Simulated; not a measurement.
CdAg: one input, then a changed one

Structure from Materials Project entry mp-1226716 (possibly hypothetical), not relaxed further. The listed cell was then made from it by scaling, straining or moving an atom.

First run: DFT, PBEsol, all-electron LAPW, scalar-relativistic.

Command: `dft run input.yaml --threads 1 --pin off --max-ram 2048MiB --backend cpu --events-out ev --progress --plain --runs-dir out` The run took 2.8 min on 1 thread of Arm Neoverse V1, with other jobs on the host, peak memory 1.7 GiB.

```yaml
crystal:
  lattice:
    - [1.6626270085, -2.386674208, 0.0]
    - [1.6986161915, 2.411883532, 0.0]
    - [0.0, 0.0, 4.69335226]
  atoms:
    - { symbol: Cd, position: [0.5, 0.5, 0.5] }
    - { symbol: Ag, position: [0.0, 0.0, 0.0] }
kpoints:
  mp_grid: { grid: [15, 15, 9] }
scf:
  occupations: { method: fermi_dirac, width: 0.03 }
hamiltonian:
  xc: pbesol
  pseudopotentials: { kind: all_electron, lapw: { basis_error: 0.0005 } }
output:
  forces: true
  stress: true
  eigenvalues: true
```

Result: converged; pressure -3.25 GPa; 10 SCF iterations.

The input is then changed:

```diff
@@ -10,5 +10,5 @@
   mp_grid: { grid: [15, 15, 9] }
 scf:
-  occupations: { method: fermi_dirac, width: 0.03 }
+  occupations: { method: gaussian, width: 0.005 }
 hamiltonian:
   xc: pbesol
```

(1) What does the second run give?

Answers

(1) It converged; energy at zero smearing 0.0 meV/atom from the first run; pressure -3.24 GPa; 10 SCF iterations.
